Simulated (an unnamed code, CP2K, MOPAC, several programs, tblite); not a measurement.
Energy against volume for a 10-atom cell of Na3MoO3F3 started from a crystallographic database, at fixed shape and fractional coordinates, computed by several methods (PBE and r2SCAN, where shown, with plane waves in the unnamed code); the cell shown is that of r2SCAN. With free coordinates or axes held, a curve is too stiff, and on another method's shape its minimum isn't the method's own volume. It is trigonal, R3 (No. 146); conventional cell a = 5.591 Å, c = 14.536 Å, 13.12 Å³ an atom. Around Na lie 3 F at 2.32 Å and 3 O at 2.35 Å; around Na lie 3 F at 2.26 Å and 3 O at 2.46 Å; around Na lie 3 F at 2.25 Å and 3 O at 2.42 Å; around Mo lie 3 O at 1.75 Å and 3 F at 2.12 Å; around O lie 1 Mo at 1.75 Å and 3 Na at 2.35–2.46 Å; around F lie 1 Mo at 2.12 Å and 3 Na at 2.25–2.32 Å. The values are computed, spin-unpolarised, and not measurements. Energies count from each curve's lowest point; fits are third-order Birch-Murnaghan.

```yaml
crystal:
  lattice:
    - [2.79546, 1.61396, 4.84521]
    - [-2.79546, 1.61396, 4.84521]
    - [0.00000, -3.22792, 4.84521]
  atoms:
    - { symbol: Na, position: [0.22660, 0.22660, 0.22660] }
    - { symbol: Na, position: [0.72849, 0.72849, 0.72849] }
    - { symbol: Na, position: [0.50976, 0.50976, 0.50976] }
    - { symbol: Mo, position: [0.00052, 0.00052, 0.00052] }
    - { symbol: O, position: [0.90606, 0.25459, 0.69007] }
    - { symbol: O, position: [0.25459, 0.69007, 0.90606] }
    - { symbol: O, position: [0.69007, 0.90606, 0.25459] }
    - { symbol: F, position: [0.12918, 0.82533, 0.35770] }
    - { symbol: F, position: [0.82533, 0.35770, 0.12918] }
    - { symbol: F, position: [0.35770, 0.12918, 0.82533] }
```

PM7 (MOPAC), on the shape of the cell shown, as a cluster of 120 atoms at the zone centre:
```csv
V (Å³/atom),E (meV/atom)
11.542,92.34
12.329,15.94
13.116,0.00
13.903,35.35
14.690,102.01
```
The points scatter about the fit by more than 0.3 meV an atom, so no fit is quoted.

Problem. PBE/DZVP (CP2K), on the shape of the cell shown, gives

| V (Å³/atom) | E (meV/atom) |
| --- | --- |
| 11.542 | 140.32 |
| 12.329 | 48.98 |
| 13.116 | 6.29 |
| 13.903 | 0.00 |
| 14.690 | 22.15 |

What equilibrium volume and bulk modulus follow?

Solution. V₀ = 13.65 Å³ an atom and B₀ = 107 GPa.

light PBE (260 eV and a coarse mesh), on the shape of the cell shown:
```csv
V (Å³/atom),E (meV/atom)
12.067,119.46
12.592,37.23
13.116,48.46
13.641,0.00
14.166,86.59
14.690,72.36
```
The points scatter about the fit by more than 0.3 meV an atom, since at so low a cutoff the number of plane waves jumps with the volume, so no fit is quoted.

Problem. GFN1-xTB (tblite), on the shape of the cell shown, as a cluster of 120 atoms at the zone centre, gives

| V (Å³/atom) | E (meV/atom) |
| --- | --- |
| 11.542 | 54.92 |
| 12.329 | 14.26 |
| 13.116 | 0.00 |
| 13.903 | 4.47 |
| 14.690 | 22.43 |

What equilibrium volume and bulk modulus follow?

Solution. V₀ = 13.28 Å³ an atom and B₀ = 60 GPa.

Problem. PBE, on the shape of its own relaxed cell, gives
```
V (Å³/atom)  E (meV/atom)
     13.071         17.73
     13.488          4.20
     13.905          0.00
     14.322          3.66
     14.739         14.08
```
What equilibrium volume and bulk modulus follow?

Solution. V₀ = 13.91 Å³ an atom and B₀ = 101 GPa.

Wall time of the runs: PBE single point in the unnamed code (11 runs, 10 atoms), 0.54 to 2.5 s each on 2 threads. They ran on Intel Xeon Platinum 8488C (Sapphire Rapids). The times give a sense of scale. The hosts were shared, and the unnamed code was a development build.
